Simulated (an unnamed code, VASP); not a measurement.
## Al in VASP and in the unnamed code

```xyz
2
Lattice="2.0077 2.0077 0.0000 -2.0077 2.0077 0.0000 0.0000 0.0000 4.0154" Properties=species:S:1:pos:R:3 pbc="T T T"
Al    0.0000    0.0000    0.0000
Al    0.0000    2.0077    2.0077
```

Alike in both runs: task single point; functional PBEsol; k mesh 18 × 18 × 14; occupations gaussian, width 0.1 eV; no spin polarisation.

|  | VASP | unnamed code |
| --- | --- | --- |
| version | VASP 6.6.1 | unnamed code |
| potentials or method | VASP PAW PBE potentials, release 64 (Al) | scalar-relativistic, plane waves, PAW |
| plane-wave cutoff (eV) | 520 | 420 |
| valence electrons in the cell | 6 | 6 |

|  | VASP | unnamed code | unnamed code less VASP |
| --- | --- | --- | --- |
| gap on the k mesh at the Fermi level (eV) | none | none | - |
| pressure (GPa) | 0.0 | -0.1 | -0.06 |

A gap of «none» marks a metal or a gap that the smearing closes. The functional is the same, so the differences come from potentials, cutoffs and numerics.

Caveats: the PAW data sets were made with another functional, which shifts forces and pressure a little (VASP); the run breaks the cell's symmetry a little (VASP).

Time and hardware:

|  | VASP | unnamed code |
| --- | --- | --- |
| wall time | not given | 5.1 s |
| run on | 1 core | 1 thread |
| processor | Intel Xeon 6975P-C (Granite Rapids) | Intel Xeon Platinum 8488C (Sapphire Rapids) |
| launch command | `mpirun -np 1 vasp_std > vasp.out` | `dft run input.yaml --threads 1 --pin off --max-ram 2560MiB --backend cpu --events-out ev --progress --plain --runs-dir out` |

Each time is that of a single run on a shared host, so it is rough. A time includes anything else that the run computed. The unnamed code was a development build. These times show the scale of the cost.
